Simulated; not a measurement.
Wanted: the native input for a run.

```yaml
Task: single point
Functional: PBE
Potentials_or_basis: built-in PAW
Cutoff: "420 eV (not typed: the program's choice for these potentials)"
k_mesh: 9 × 9 × 5
Occupations: gaussian, width 0.014 eV
Spin: no spin polarisation
```

TiS2:

```
Ti S
1.0
     3.41200    0.00000    0.00000
    -1.70600    2.95488    0.00000
     0.00000    0.00000    5.69500
Ti S
1 2
Direct
  0.00000 0.00000 0.00000
  0.66667 0.33333 0.75000
  0.33333 0.66667 0.25000
```

These files were run (other wordings do the same):

input.yaml

```yaml
crystal:
  lattice:
    - [3.412, 0.0, 0.0]
    - [-1.706, 2.9548786777, 0.0]
    - [0.0, 0.0, 5.695]
  atoms:
    - { symbol: Ti, position: [0.0, 0.0, 0.0] }
    - { symbol: S, position: [0.6666666667, 0.3333333333, 0.75] }
    - { symbol: S, position: [0.3333333333, 0.6666666667, 0.25] }
hamiltonian:
  xc: pbe
  pseudopotentials: { kind: paw }
kpoints:
  mp_grid: { grid: [9, 9, 5] }
scf:
  occupations: { method: gaussian, width: 0.014 }
output:
  forces: true
  stress: true
  eigenvalues: true
```

Potentials or basis: built-in PAW.

The run is started by

```bash
$ dft run input.yaml --threads 2 --pin off --max-ram 5632MiB --backend cpu --events-out ev --progress --plain --runs-dir out
```

Results of the run:

- Pressure: 0.4 GPa
- Largest force: 0.130 eV/Å
- Band gap on the k mesh: none (metal or under the smearing width)

It took 0.51 s on 2 threads of AMD EPYC 9R45 96-Core Processor (Zen 5), with other jobs on the host, peak memory 0.41 GiB.
